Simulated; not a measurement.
LaS:

```
La S
1.0
     0.00000    2.92700    2.92700
     2.92700    0.00000    2.92700
     2.92700    2.92700    0.00000
La S
1 1
Direct
  0.00000 0.00000 0.00000
  0.50000 0.50000 0.50000
```

Base run:

```yaml
Program: an electronic-structure code
Functional: PBEsol
Potentials_or_basis: all-electron LAPW, scalar-relativistic
Cutoff: 168 eV
Density_cutoff: 673 eV
Basis_error_allowed: 0.001 eV/atom
k_mesh: 8 × 8 × 8
Occupations: fermi-dirac, width 0.05 eV
Spin: no spin polarisation
Hubbard_terms: La f U = 8 eV
```

Its results: band gap on the k mesh none (metal or under the smearing width); pressure 0.1 GPa.

Question: The run is repeated on the same cell with these changes: hubbard terms from La f U = 8 eV to La f U = 2 eV. What comes out?

Answer: Band gap on the k mesh none (metal or under the smearing width); pressure -1.6 GPa.

Caveats: U is the effective U less J, on atomic orbitals that reach past the spheres; U without spin polarisation on a metal has little footing.

Not every run made on this cell is shown here.

Time and hardware: of two timed runs behind this (inputs of 2 atoms), the shorter took 6.2 s of wall time and the longer 6.4 s, on 2 threads of Arm Neoverse V1. The hosts were shared, so the times are rough. The program was a development build.
